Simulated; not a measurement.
## TiRh₃ (Pm-3m) under several functionals

Plane-wave DFT with scalar-relativistic PAW potentials. The same structure was relaxed (cell and atoms, symmetry kept) in separate runs at each level. No spin polarisation.

Task: How do the levels LDA, PBE, PBE+D3(BJ), PBEsol, r2SCAN compare?

Result:
| level | cutoff (eV) | k mesh | V (Å³/atom) | a (Å) | B0 (GPa) |
| --- | --- | --- | --- | --- | --- |
| LDA | 420 | 12×12×12 | 13.401 | 3.771 | – |
| PBEsol | 420 | 12×12×12 | 13.715 | 3.800 | – |
| PBE+D3(BJ) | 420 | 12×12×12 | 13.791 | 3.807 | – |
| r2SCAN | 500 | 12×12×12 | 13.942 | 3.821 | 251 |
| PBE | 420 | 12×12×12 | 14.249 | 3.848 | 230 |

The usual order of volumes, LDA < PBEsol < PBE, holds here (13.401, 13.715, 14.249 Å³/atom). As a rule LDA overbinds; PBEsol, built on the gradient expansion of slowly varying densities, lies between LDA and PBE; PBE's stronger gradient term for exchange weakens bonds. Adding D3 to PBE changes the volume by -3.2 %; the term is attractive, so it pulls cells in. In metals the pairwise form ignores screening by the conduction electrons and often pulls in too far. r2SCAN lies 2.2 % under PBE in volume. B0 goes from 251.4 to 230.3 GPa as the volume grows by 2.2 %; on one curve with B' = 4.8 the volume alone, B ∝ V^(−B'), would give 226.5 GPa, and the rest of the difference is the functional's own stiffness.

Spin polarisation was left out, and a magnetic state may lie lower.

Time and hardware: 16 of the runs behind this (inputs of 4 atoms) took 3.7 to 87 s of wall time each (median 25 s), on one thread of various Arm Neoverse and Intel Xeon processors (where recorded). Among them: PBE single point (7 runs), 3.7 to 4.5 s each; r2SCAN cell relaxation, 87 s. The times give a sense of scale, and aren't a controlled comparison. Some hosts were shared, and the program was a development build.
